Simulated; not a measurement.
# BaSi2: what changed settings do

Aim: change settings of a sound input for BaSi2 at random, sound and unsound, see how each run ends, and step back from each failure until it runs.

Method: DFT PBE, scalar-relativistic, plane waves, PAW for the reference; the trials change it, as their inputs show.

7 further runs of the same task are left out: 1 that didn't finish, 6 set aside as unsound or not needed.

## Step 1: The structure to begin with

Symmetry: P-3m1, No. 164, trigonal system. Conventional cell: a = 4.047 Å, b = 4.047 Å, c = 5.330 Å, α = 90.00°, β = 90.00°, γ = 120.00°. Around Ba (site symmetry -3m) lie 6 Si at 3.28 Å. Si (site symmetry 3m) is surrounded by 3 Si at 2.45 Å and 3 Ba at 3.28 Å.

As a file:

```xyz
3
Lattice="4.0470 0.0000 0.0000 -2.0235 3.5048 0.0000 0.0000 0.0000 5.3300" Properties=species:S:1:pos:R:3 pbc="T T T"
Ba    0.0000    0.0000    0.0000
Si    0.0000    2.3365    2.3026
Si    2.0235    1.1683    3.0274
```

The structure comes from the Crystallography Open Database; it is used as listed.

## Step 2: The reference input

input.yaml

```yaml
crystal:
  lattice:
    - [4.0469979176, 0.0, 0.0]
    - [-2.0234989588, 3.5048030057, 0.0]
    - [0.0, 0.0, 5.33]
  atoms:
    - { symbol: Ba, position: [0.0, 0.0, 0.0] }
    - { symbol: Si, position: [0.3333333333, 0.6666666667, 0.432] }
    - { symbol: Si, position: [0.6666666667, 0.3333333333, 0.568] }
basis:
  ecutwfc: 420
kpoints:
  mp_grid: { grid: [6, 6, 4] }
hamiltonian:
  xc: pbe
scf:
  occupations: { method: gaussian, width: 0.1 }
output:
  forces: true
  stress: true
  eigenvalues: true
```

Its results, from an earlier run: -2407.4235 eV/atom at zero smearing, pressure 0.85 GPa, largest force 0.217 eV/Å, no gap on the mesh, in 6 SCF cycles and 4.2 s.

Settings here are deliberately varied, not converged. Energies are extrapolated to zero smearing. Many trials also carry a cap on SCF cycles, which stays when other changes are undone.

## Step 3: Trial 1

input.yaml

```yaml
crystal:
  lattice:
    - [4.0469979176, 0.0, 0.0]
    - [-2.0234989588, 3.5048030057, 0.0]
    - [0.0, 0.0, 5.33]
  atoms:
    - { symbol: Ba, position: [0.313, 0.007, 0.183] }
    - { symbol: Si, position: [0.6463333333, 0.6736666667, 0.615] }
    - { symbol: Si, position: [0.9796666667, 0.3403333333, 0.751] }
basis: {}
kpoints:
  mp_grid: { grid: [6, 6, 4] }
hamiltonian:
  xc: pbe
  dispersion: d3bj
scf:
  occupations: { method: gaussian, width: 0.1 }
output:
  forces: true
  stress: true
  eigenvalues: true
magnetization:
  spin_polarized: true
  initial_magnetization: 5.0
```

The run is started by

```sh
dft run input.yaml --threads 1 --pin off --max-ram 1331MiB --backend cpu --events-out ev --progress --plain --runs-dir out
```

Standard output, cut to the lines that bear on the results:

```text
Warning: RAYON_NUM_THREADS=1 ignored (pool sized by the plan → 1); use --threads N
[...]
Pseudopotentials: kind: paw
Pseudopotential: Ba, paw, valence charge 10, recommended cutoff 420 eV (normal), Ba.paw
Pseudopotential: Si, paw, valence charge 4, recommended cutoff 420 eV (normal), Si.paw
Functional definition: PBE
[...]
Crystal: 3 atoms, lattice volume = 75.600 Å³
Basis set: ecut = 420 eV, 1457 PW (Γ), exchange–correlation on 60×60×72 points (8 copies of the dense FFT grid, shifted against one another)
Bands: 16, of which v1, the nominal top of the filled ones, is band 9 counted from 1 (8 counted from 0)
Symmetry: 12 space group operations
Space group: P-3m1 (ITA 164), of the structure as read, at distance tolerance 4.2e-5 Å
Magnetic group: BNS 164.85 (UNI 1315), of the structure as read, at distance tolerance 4.2e-5 Å
k-points: 24 of 144
[...]
Starting moments: Σ|m| = 5 μB on 3 of 3 sites
[...]
SCF iter   1: F=—  HF=-7216.003462 eV  |F-HF|=—  |Δ(HF+E_count)|=         —  Δρ=2.25e-2 (↑2.25e-2 ↓2.15e-2)  dr2=1.25e0  dr2_m=2.51e-1  M=5.000 μB ∫|m|=5.000 μB  β_m=1.00  ethr=3.10e-3  ⟨swp⟩=8.9  Hψ=5784  notcnv=0
[...]
spin=Collinear: Kerker preconditioning applied to the charge; magnetization (m = ρ↑ − ρ↓) channel mixes plain (no charge-response kernel on spin).
[...]
spin-set hold released at iteration 9 (site moments contracting): the magnetisation degrees of freedom join the quasi-Newton model from the next iteration; the mixer history was flushed
[...]
SCF iter  16: F=-7223.261937 eV  HF=-7223.261937 eV  |F-HF|=5.37e-11  |Δ(HF+E_count)|=   1.31e-9  Δρ=1.39e-7 (↑1.39e-7 ↓1.11e-7)  dr2=5.41e-12  dr2_m=1.01e-11  M=0.000 μB ∫|m|=0.000 μB  ethr=1.00e-12  ⟨swp⟩=3.0  Hψ=1613  notcnv=0
[...]
WARN: the starting moments were not kept: the SCF closed with an absolute magnetisation of 1.2e-5 μB, where they sum to 5 μB in size (3 sites). That is at most 0.1 of that sum. Measured as dr2_m measures the in/out step, that magnetisation stands 7.3e-12 eV from none, at or under the [...]
SCF converged after 16 iterations
Magnetization: 0.0000 μB (9.0000 up, 9.0000 down)
Absolute magnetization: 0.0000 μB (∫|ρ↑−ρ↓|, with the PAW one-centre terms)
Spin contamination: 0.0000 ħ² per cell (⟨S²⟩ above its minimum at these occupations)
Per-site moments (μB) at R_I (Å): [(9.860130681725062e-7, 1.3531747940906984), (1.960698625882161e-7, 1.009137929073823), (1.96069862421383e-7, 1.009137929073823)]
Free energy (F): -7223.261937 eV
[...]
E sigma→0 (E₀):  -7223.257963 eV
Entropy (-TS):   -0.007948 eV (-2.649 meV/atom)
Fermi energy:    8.762856 eV
[...]
--- Forces (eV/Å), atoms counted from 1 ---
  atom   1  Ba     0.00000000    -0.00000000     0.00000000
  atom   2  Si     0.00000000    -0.00000000     0.21380845
  atom   3  Si    -0.00000000     0.00000000    -0.21380845
[...]
--- Stress (GPa, compression-positive) ---
       -1.054103       0.000000      -0.000000
        0.000000      -1.054103      -0.000000
       -0.000000       0.000000      -1.676530
  P = ⅓ Tr σ = -1.2616 GPa (-12.616 kbar)
--- Band table (eV; the first three rows and the last of 48) ---
  k-point 0 ↑: bands = ["-18.9214", "-4.4325", "-3.7747", "-3.7747", "-2.0355", "5.8841", "7.1591", "7.1591", "7.6802", "9.2616", "10.9124", "10.9124", "12.2536", "12.2536", "12.4339", "12.9685"]
[...]
```

Wall time 15 s (1 thread of an x86-64 CPU, shared host); peak memory 0.37 GiB.

The run converges in 16 SCF iterations on 24 irreducible k-points: pressure -1.26 GPa, largest force 0.214 eV/Å, no gap on the mesh, cell moment 0.00 μB. It warns that the starting moments were lost.

## Step 4: Trial 2

input.yaml

```yaml
crystal:
  lattice:
    - [4.0469979176, 0.0, 0.0]
    - [-2.0234989588, 3.5048030057, 0.0]
    - [0.0, 0.0, 5.33]
  atoms:
    - { symbol: Ba, position: [0.0, 0.0, 0.0], spin: -5.0 }
    - { symbol: Si, position: [0.3333333333, 0.6666666667, 0.432] }
    - { symbol: Si, position: [0.6666666667, 0.3333333333, 0.568] }
basis:
  ecutwfc: 420
kpoints:
  mp_grid: { kspacing: 1.0 }
hamiltonian:
  xc: pbe
scf:
  occupations: { method: fermi_dirac, width: "1000 K" }
  lower_state_search: "off"
output:
  forces: true
  stress: true
  eigenvalues: true
  populations: true
magnetization:
  spin_polarized: true
```

The run is started by

```sh
dft run input.yaml --threads 1 --pin off --max-ram 1331MiB --backend cpu --events-out ev --progress --plain --runs-dir out
```

Standard output, cut to the lines that bear on the results:

```text
Warning: RAYON_NUM_THREADS=1 ignored (pool sized by the plan → 1); use --threads N
[...]
Pseudopotentials: kind: paw
Pseudopotential: Ba, paw, valence charge 10, recommended cutoff 420 eV (normal), Ba.paw
Pseudopotential: Si, paw, valence charge 4, recommended cutoff 420 eV (normal), Si.paw
Functional definition: PBE
[...]
Crystal: 3 atoms, lattice volume = 75.600 Å³
Basis set: ecut = 420 eV, 1457 PW (Γ), exchange–correlation on 60×60×72 points (8 copies of the dense FFT grid, shifted against one another)
Bands: 16, of which v1, the nominal top of the filled ones, is band 9 counted from 1 (8 counted from 0)
Symmetry: 12 space group operations
Space group: P-3m1 (ITA 164), of the structure as read, at distance tolerance 4.2e-5 Å
Magnetic group: BNS 164.85 (UNI 1315), of the structure as read, at distance tolerance 4.2e-5 Å
k-points: 4 of 8
[...]
Starting moments: Σ|m| = 5 μB on 1 of 3 sites
[...]
WARN: the starting moments were not kept: the SCF closed with an absolute magnetisation of 2.8e-5 μB, where they sum to 5 μB in size (1 site). That is at most 0.1 of that sum. Measured as dr2_m measures the in/out step, that magnetisation stands 6.8e-11 eV from none, at or under the [...]
Per-site moments (μB) at R_I (Å): [(6.499557714325758e-7, 1.3531747940906986), (4.6515697737411225e-6, 1.009137929073823), (4.651569773725405e-6, 1.009137929073823)]
Free energy (F): -7221.503670 eV
[...]
E sigma→0 (E₀):  -7221.481232 eV
Entropy (-TS):   -0.044876 eV (-14.959 meV/atom)
Fermi energy:    8.588815 eV
[...]
--- Forces (eV/Å), atoms counted from 1 ---
  atom   1  Ba    -0.00000000     0.00000000     0.00000000
  atom   2  Si     0.00000000     0.00000000     1.31907452
  atom   3  Si    -0.00000000    -0.00000000    -1.31907452
[...]
--- Stress (GPa, compression-positive) ---
        1.939123       0.000000      -0.000000
        0.000000       1.939123       0.000000
       -0.000000       0.000000      -4.450273
  P = ⅓ Tr σ = -0.1907 GPa (-1.907 kbar)
--- Band table (eV; the first three rows and the last of 8) ---
  k-point 0 ↑: bands = ["-18.9845", "-4.4905", "-3.8271", "-3.8271", "-1.9774", "5.7949", "7.2234", "7.2234", "7.5866", "9.2998", "10.9785", "10.9785", "12.2133", "12.2133", "12.4067", "12.9300"]
[...]
--- Löwdin populations: 3 sites ---
  site symbol       q [e]    m [muB]
     0     Ba      8.3605    -0.0000
     1     Si      4.4847     0.0000
     2     Si      4.4847     0.0000
  spilling = 0.037231 (of n_electrons = 18.000000)
```

Run time: 4.5 s. Hardware: 1 thread of an x86-64 CPU, shared host; peak memory 0.32 GiB.

The run converges in 15 SCF iterations on 4 irreducible k-points: energy 263 meV per atom above the reference, pressure -0.19 GPa, largest force 1.319 eV/Å, no gap on the mesh, cell moment 0.00 μB. It warns that the starting moments were lost.

## Step 5: Trial 3

input.yaml, as its differences from that of step 2:

```diff
@@ -10,5 +10,5 @@
 basis:
-  ecutwfc: 420
+  ecutwfc: 240
 kpoints:
-  mp_grid: { grid: [6, 6, 4] }
+  mp_grid: { grid: [2, 2, 1] }
 hamiltonian:
@@ -17,2 +17,5 @@
   occupations: { method: gaussian, width: 0.1 }
+  mixing: { beta: 0.062 }
+  initial_density: { chi_scale: 0, normalization: atom }
+  max_iter: 63
 output:
@@ -21 +24,2 @@
   eigenvalues: true
+  populations: true
```

The run is started by

```sh
dft run input.yaml --threads 1 --pin off --max-ram 1331MiB --backend cpu --events-out ev --progress --plain --runs-dir out
```

Standard output, cut to the lines that bear on the results:

```text
Warning: basis.ecutwfc = 240 eV is below the records' recommended 420 eV, and the density's cutoff is lower with it unless basis.ecutrho_ratio is high enough to keep the records' density cutoff: compare with a run at a higher cutoff
Warning: RAYON_NUM_THREADS=1 ignored (pool sized by the plan → 1); use --threads N
[...]
Pseudopotentials: kind: paw
Pseudopotential: Ba, paw, valence charge 10, recommended cutoff 420 eV (normal), Ba.paw
Pseudopotential: Si, paw, valence charge 4, recommended cutoff 420 eV (normal), Si.paw
Functional definition: PBE
[...]
Crystal: 3 atoms, lattice volume = 75.600 Å³
Basis set: ecut = 240 eV, 637 PW (Γ), exchange–correlation on 48×48×54 points (8 copies of the dense FFT grid, shifted against one another)
Bands: 13, of which v1, the nominal top of the filled ones, is band 9 counted from 1 (8 counted from 0)
Symmetry: 12 space group operations
Space group: P-3m1 (ITA 164), of the structure as read, at distance tolerance 4.2e-5 Å
k-points: 2 of 4
[...]
SCF iter   8: F=-7220.847027 eV  HF=-7220.847027 eV  |F-HF|=1.45e-10  |Δ(HF+E_count)|=   1.00e-8  Δρ=2.65e-6  dr2=7.02e-9  ethr=5.56e-10  ⟨swp⟩=4.5  Hψ=93  notcnv=0
[...]
SCF converged after 8 iterations
Free energy (F): -7220.847027 eV
[...]
E sigma→0 (E₀):  -7220.832856 eV
Entropy (-TS):   -0.028342 eV (-9.447 meV/atom)
Fermi energy:    8.331169 eV
[...]
--- Forces (eV/Å), atoms counted from 1 ---
  atom   1  Ba     0.00000000     0.00000000     0.00000000
  atom   2  Si     0.00000000     0.00000000     2.31949178
  atom   3  Si    -0.00000000    -0.00000000    -2.31949178
[...]
--- Stress (GPa, compression-positive) ---
       -3.178876       0.000000      -0.000000
        0.000000      -3.178876       0.000000
       -0.000000       0.000000      -8.259328
  P = ⅓ Tr σ = -4.8724 GPa (-48.724 kbar)
--- Band table (eV) ---
  k-point 0: bands = ["-18.9191", "-4.3879", "-3.7919", "-3.7919", "-2.0666", "5.5327", "7.1387", "7.1387", "7.4810", "9.2336", "11.0143", "11.0143", "12.1905"]
[...]
--- Löwdin populations: 3 sites ---
  site symbol       q [e]
     0     Ba      8.3563
     1     Si      4.3047
     2     Si      4.3047
  spilling = 0.057461 (of n_electrons = 18.000000)
```

Run time: 1.5 s. Hardware: 1 thread of an x86-64 CPU, shared host; peak memory 0.27 GiB.

It warns that the cutoff lies under the recommended one.

(Part 1 of 2 ends here.)
